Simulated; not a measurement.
# Rb2WS4: field gradients at two levels of theory

Cell: a COD entry, its atoms then relaxed with PBE in this cell.

```cif
data_Rb2WS4
_symmetry_space_group_name_H-M 'Pnma'
_symmetry_Int_Tables_number 62
_cell_length_a 9.6254
_cell_length_b 7.0218
_cell_length_c 12.3761
_cell_angle_alpha 90.000
_cell_angle_beta 90.000
_cell_angle_gamma 90.000
loop_
_atom_site_label
_atom_site_type_symbol
_atom_site_symmetry_multiplicity
_atom_site_Wyckoff_symbol
_atom_site_fract_x
_atom_site_fract_y
_atom_site_fract_z
Rb1 Rb 4 c 0.4593 0.2500 0.1656
Rb5 Rb 4 c 0.6592 0.2500 0.6083
W W 4 c 0.2480 0.2500 0.5733
S13 S 4 c 0.2877 0.2500 0.3983
S17 S 8 d 0.3448 0.9967 0.6451
S25 S 4 c 0.0225 0.2500 0.6078
```

One atom of each set is listed.

First run. The numbers come from a DFT calculation (PBE, plane waves and PAW, scalar-relativistic, 420 eV cutoff, Γ-centred 3×4×3 k-points, Fermi–Dirac smearing 0.02 eV).

```json
{"site": "Rb1", "V_zz (10²¹ V/m²)": "-2.57", "η": "0.20"}
{"site": "Rb5", "V_zz (10²¹ V/m²)": "0.61", "η": "0.98"}
{"site": "W", "V_zz (10²¹ V/m²)": "2.68", "η": "0.39"}
{"site": "S13", "V_zz (10²¹ V/m²)": "0.89", "η": "0.21"}
{"site": "S17", "V_zz (10²¹ V/m²)": "0.28", "η": "0.89"}
{"site": "S25", "V_zz (10²¹ V/m²)": "0.90", "η": "0.15"}
```

Second run. The same atoms and settings, except that the functional is r2SCAN and the cutoff is 500 eV.

(1) Given the first result, estimate the second.

Results:

(1) 

```
site   V_zz     η  change of V_zz
 Rb1  -2.74  0.21           -0.17
 Rb5   0.75  0.97           +0.14
   W   2.76  0.46           +0.08
 S13   1.20  0.14           +0.31
 S17   0.56  0.65           +0.28
 S25   1.24  0.05           +0.34
```

The largest change of V_zz is on S25, from 0.90 to 1.24. In per cent, |V_zz| changes by +6 to +23 on Rb, +3 on W, +35 to +38 on S (all sites that start above 0.5). Where |V_zz| stays above 0.1, η moves most on S17, from 0.89 to 0.65.

Without spin–orbit coupling the gradients at and beside W can be off by some per cent, at some sites by more.
For the second run: The largest force is 0.3 eV/Å, so the atoms aren't at the calculated equilibrium and relaxing them would move these values.

Of two timed runs behind this (inputs of 28 atoms), the shorter took 3.9 min of wall time and the longer 4 min, on one thread of Intel Xeon Platinum 8259CL (Skylake/Cascade Lake). Launch command: `dft run input.yaml --threads 1 --pin off --max-ram 3072MiB --backend cpu --events-out ev --progress --plain --runs-dir out`. The hosts were shared, and the program was a development build.
